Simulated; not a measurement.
Infrared modes and screening in RbScS2 (R-3m)

Perturbation theory with PBEsol in a plane-wave code on the PBEsol cell, ground state and force constants on a 6×6×6 mesh. Computed at 0 K without zero-point motion; spin polarisation is off.

It is trigonal, R-3m (No. 166); a = 3.807 Å, c = 22.464 Å in the conventional setting, 23.50 Å³ an atom. Rb is surrounded by 6 S at 3.23 Å; Sc is surrounded by 6 S at 2.60 Å; S is surrounded by 3 Sc at 2.60 Å and 3 Rb at 3.23 Å.

```yaml
crystal:
  lattice:
    - [1.90364, 1.09907, 7.48786]
    - [-1.90364, 1.09907, 7.48786]
    - [0.00000, -2.19814, 7.48786]
  atoms:
    - { symbol: Rb, position: [0.00000, 0.00000, 0.00000] }
    - { symbol: Sc, position: [0.50000, 0.50000, 0.50000] }
    - { symbol: S, position: [0.22822, 0.22822, 0.22822] }
    - { symbol: S, position: [0.77178, 0.77178, 0.77178] }
```

Optical modes without the longitudinal term:
```
ω (cm⁻¹)  degeneracy  IR intensity, summed over the level ((D/Å)²/amu)
      87           2                                              0.08
     140           1                                              2.59
     211           2                                             42.71
     213           2                                              0.00
     289           1                                              0.00
     326           1                                              4.58
```

The zone-centre optical frequencies run from 87 to 326 cm⁻¹, none imaginary (the rest of the zone wasn't tested). With the long-range field the highest mode reaches 362 cm⁻¹. The program warns that the force constants, and all that is formed from them, aren't settled on this k mesh. Of the real levels 4 are infrared active, the strongest at 211 cm⁻¹.

ε∞: 6.43 along x and y, 4.73 along z. With the ions relaxed, ε⁰ is 17.4 along x and y, 8.7 along z. Born charges, averaged over directions: Rb +1.37, Sc +3.51, S -2.44 e.

For comparison, on the r2SCAN cell the mean ε∞ is 5.62 with PBE (ground state on 6×6×6; least gap 1.76 eV).

Time and hardware: 6 timed runs behind this took 10 s to 6 min of wall time each (median 51 s), on 2 threads of Arm Neoverse N1. Among them: PBE band structure (4 atoms), 10 s; PBE relaxation (4 atoms), 24 s; PBEsol relaxation (4 atoms), 31 s; r2SCAN relaxation (4 atoms), 70 s; PBEsol phonon run, 6 min. Launch command: `dft run input.yaml --threads 2 --pin off --max-ram 2211MiB --backend cpu --events-out ev --progress --plain --runs-dir out`. The times give a sense of scale, and aren't a controlled comparison. The hosts were shared, so the times are rough. The program was a development build.
